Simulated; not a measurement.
## YNiC2 under changes of volume

One of the cells (12.111 Å³/atom); the others are scaled copies at fixed shape and fractional positions:

```
Y Ni C
1.0
     3.61052    0.00000    0.00000
     0.00000    2.24280    2.99123
     0.00000   -2.24280    2.99123
Y Ni C
1 1 2
Direct
  0.00000 0.00314 0.00314
  0.50000 0.61343 0.61343
  0.50000 0.15059 0.45584
  0.50000 0.45584 0.15059
```

The cell is a database's computed one.

```yaml
Program: an electronic-structure code
Functional: PBEsol
Potentials_or_basis: built-in PAW
Cutoff: "420 eV (not typed: the program's choice for these potentials)"
k_mesh: 7 × 8 × 8
Occupations: fermi-dirac, width 0.05 eV
Spin: collinear spin, ferromagnetic start
Starting_moments: "[0.0, 1.0, 0.0, 0.0] μB"
```

| volume (Å³/atom) | energy over the lowest point (meV/atom) | pressure (GPa) | largest force (eV/Å) |
| --- | --- | --- | --- |
| 11.384 | 13.80 | 9.2 | 1.124 |
| 11.627 | 3.49 | 4.5 | 0.786 |
| 11.869 | 0.00 | 0.2 | 0.467 |
| 12.111 | ? | ? | ? |
| 12.353 | 10.69 | -7.0 | 0.122 |
| 12.595 | 23.72 | -10.1 | 0.387 |
| 12.838 | 41.19 | -12.9 | 0.638 |

Task: What does the run at 12.111 Å³/atom give?

Result: Energy over the lowest point 2.60 meV/atom; pressure -3.6 GPa; largest force 0.168 eV/Å.

Worked out: A Birch-Murnaghan fit of order 3 (a polynomial in V^(-2/3)) to the other rows has its minimum at 11.88 Å³/atom with B0 = V·E''(V) = 197 GPa and B' = 4.3 at fixed shape and positions, which overstates the stiffness. It gives 2.62 meV/atom at 12.111 Å³/atom, against the run's 2.60, and -dE/dV = -3.6 GPa, against -3.6.

Energies are extrapolated to zero smearing.

Caveats: the PAW data sets come from PBE, with cores solved anew for the run's functional, which leaves a small shift of forces and pressure; the starting moments weren't kept; forces of over 1 eV/Å show positions far from the minimum, so gaps and moduli don't describe the material at rest (some runs).

Run times: 7 timed runs behind this (PBEsol single point; inputs of 4 atoms) took 14 to 21 s of wall time each (median 17 s), on 2 threads of Arm Neoverse V2. Launch command: `dft run input.yaml --threads 2 --pin off --max-ram 5632MiB --backend cpu --events-out ev --progress --plain --runs-dir out`. The hosts were shared, so the times are rough. The program was a development build.
